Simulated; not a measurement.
Write the native input for the program that does the following.

```
Task                : single point
Functional          : PBE
Potentials or basis : built-in PAW
Cutoff              : 420 eV (not typed: the program's choice for these potentials)
k mesh              : 6 × 6 × 6
Occupations         : fermi-dirac, width 0.05 eV
Spin                : no spin polarisation
```

The system is ZrPbO3.

```
CELL_PARAMETERS angstrom
4.20893 0.00000 0.00000
0.00000 4.20893 0.00000
0.00000 0.00000 4.20893
ATOMIC_POSITIONS crystal
Pb 0.50000 0.50000 0.50000
Zr 0.00000 0.00000 0.00000
O 0.00000 0.50000 0.00000
O 0.00000 0.00000 0.50000
O 0.50000 0.00000 0.00000
```

The cell is a database's computed one.

One way to write it, as run:

input.yaml

```yaml
crystal:
  lattice:
    - [4.208933, 0.0, 0.0]
    - [0.0, 4.208933, 0.0]
    - [0.0, 0.0, 4.208933]
  atoms:
    - { symbol: Pb, position: [0.5, 0.5, 0.5] }
    - { symbol: Zr, position: [0.0, 0.0, 0.0] }
    - { symbol: O, position: [0.0, 0.5, 0.0] }
    - { symbol: O, position: [0.0, 0.0, 0.5] }
    - { symbol: O, position: [0.5, 0.0, 0.0] }
hamiltonian:
  xc: pbe
  pseudopotentials: { kind: paw }
kpoints:
  mp_grid: { grid: [6, 6, 6] }
scf:
  occupations: { method: fermi_dirac, width: 0.05 }
output:
  forces: true
  stress: true
  eigenvalues: true
```

Potentials or basis: built-in PAW.

Launch:

```console
$ dft run input.yaml --threads 2 --pin off --max-ram 5120MiB --backend cpu --events-out ev --progress --plain --runs-dir out
```

It gave:

- Pressure: -2.4 GPa
- Band gap on the k mesh: 2.29 eV, indirect (least direct gap 2.43 eV)

Caveat: the pressure holds a Pulay correction of +0.5 GPa for the finite cutoff; spin-orbit coupling is left out, which as a rule narrows the gap of such compounds by several tenths of an eV.

Run time: 1.1 s on 2 threads of Arm Neoverse V2, with other jobs on the host, peak memory 0.37 GiB.
